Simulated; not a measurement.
Wanted: the native input for a run.

```yaml
Task: band structure
Functional: RPBE
Potentials_or_basis: built-in PAW
Cutoff: "420 eV (not typed: the program's choice for these potentials)"
k_mesh: 11 × 11 × 6
Occupations: fermi-dirac, width 0.05 eV
Spin: collinear spin, ferromagnetic start
Starting_moments: "[1.0, 0.0, 0.0] μB"
Path: "[[\"G\", \"M\", \"K\", \"G\", \"A\", \"L\", \"H\", \"A\"], [\"L\", \"M\"], [\"K\", \"H\"]]"
Points_for_each_segment_of_the_path: 14
```

The system is NiO2.

```
Ni O
1.0
     2.79878    0.00000    0.00000
    -1.39939    2.42382    0.00000
     0.00000    0.00000    4.61827
Ni O
1 2
Cartesian
  0.0000 0.0000 2.3091
  0.0000 1.6159 1.3576
  1.3994 0.8079 3.2607
```

The cell comes from a database or a generator and needn't be the stable form of this composition.

The input as run:

input.yaml

```yaml
crystal:
  lattice:
    - [2.798781865, 0.0, 0.0]
    - [-1.3993909325, 2.4238161948, 0.0]
    - [0.0, 0.0, 4.618273]
  atoms:
    - { symbol: Ni, position: [0.0, 0.0, 0.5], spin: 1.0 }
    - { symbol: O, position: [0.3333333333, 0.6666666667, 0.293961] }
    - { symbol: O, position: [0.6666666667, 0.3333333333, 0.706039] }
hamiltonian:
  xc: rpbe
  pseudopotentials: { kind: paw }
magnetization:
  spin_polarized: true
kpoints:
  mp_grid: { grid: [11, 11, 6] }
  band_path:
    path:
      - [[0.0, 0.0, 0.0], [0.5, 0.0, 0.0], [0.3333333333, 0.3333333333, 0.0], [0.0, 0.0, 0.0], [0.0, 0.0, 0.5], [0.5, 0.0, 0.5], [0.3333333333, 0.3333333333, 0.5], [0.0, 0.0, 0.5]]
      - [[0.5, 0.0, 0.5], [0.5, 0.0, 0.0]]
      - [[0.3333333333, 0.3333333333, 0.0], [0.3333333333, 0.3333333333, 0.5]]
    npoints: 14
scf:
  occupations: { method: fermi_dirac, width: 0.05 }
  n_extra_bands: 7
output:
  forces: true
  stress: true
  eigenvalues: true
  fatbands: true
```

Potentials or basis: built-in PAW.

Run with:

```console
$ dft run input.yaml --threads 2 --pin off --max-ram 5632MiB --backend cpu --events-out ev --progress --plain --runs-dir out
```

Results of the run:

- Pressure: 8.0 GPa
- Largest force: 0.208 eV/Å
- Band gap on the k mesh: 1.01 eV, indirect (least direct gap 1.26 eV)
- Band gap along the path: 1.15 eV, indirect (least direct gap 1.40 eV)
- Net moment: 0.00 μB per cell
- Absolute moment: 0.00 μB per cell

Caveat: the pressure holds a Pulay correction of +0.8 GPa for the finite cutoff; the PAW data sets come from PBE, with cores solved anew for the run's functional, which leaves a small shift of forces and pressure; the starting moments weren't kept.

Run time: 17 s on 2 threads of Intel(R) Xeon(R) Processor @ 2.50GHz (Skylake/Cascade Lake) (shared host), peak memory 0.41 GiB.
